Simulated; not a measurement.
# Replacing Cs by K in Cs2PdCl4

```
Cl Cs Pd
1.0
     7.20765    0.00000    0.00000
     0.00000    7.20765    0.00000
     0.00000    0.00000    4.18524
Cl Cs Pd
4 2 1
Direct
  0.23214 0.23214 0.00000
  0.76786 0.23214 0.00000
  0.76786 0.76786 0.00000
  0.23214 0.76786 0.00000
  0.00000 0.50000 0.50000
  0.50000 0.00000 0.50000
  0.00000 0.00000 0.00000
```

All energies were calculated with an electronic-structure code (r2SCAN; 500 eV; 4×4×6 Γ-centred mesh; fermi-dirac occupations of width 0.100 eV). Spin: none. Single points at fixed atoms.

Now every Cs is replaced by K on the same fractional sites, and the cell goes from 31.06 to 29.85 Å³ an atom (a = 7.113 Å, b = 7.113 Å, c = 4.130 Å, α = 90.00°, β = 90.00°, γ = 90.00°; 4×4×6 Γ-centred mesh, gaussian occupations of width 0.164 eV).

Give the results for both cells and read them.

The runs give:

```json
{"quantity": "gap on the mesh (eV)", "Cs2PdCl4": "1.61", "K$_{2}$PdCl$_{4}$": "1.67"}
{"quantity": "pressure (GPa)", "Cs2PdCl4": "2.8", "K$_{2}$PdCl$_{4}$": "-0.7"}
{"quantity": "formation energy (eV/atom)", "Cs2PdCl4": "-1.574", "K$_{2}$PdCl$_{4}$": "-1.621"}
```

Mean Bader charges in e: Cs +0.85 becomes K +0.87; Cl -0.58 → -0.60, Pd +0.64 → +0.64. K is about as electronegative as Cs (Pauling 0.82 against 0.79), and the charges barely move. The gap on the mesh goes from 1.61 to 1.67 eV.

Origins: Cs2PdCl4, a known structure type with other elements put in, at an estimated volume; K2PdCl4, a database entry at a slightly scaled volume. An invented cell need not be a known compound.

Caveats: atoms and cells are not relaxed; wide smearing; pressure is positive in compression; a dash marks a value that doesn't apply or isn't given.

Time and hardware: of two timed runs behind this (inputs of 7 atoms), the shorter needed 49 s of wall time and the longer 92 s, on one thread (processor not recorded). The program was a development build.
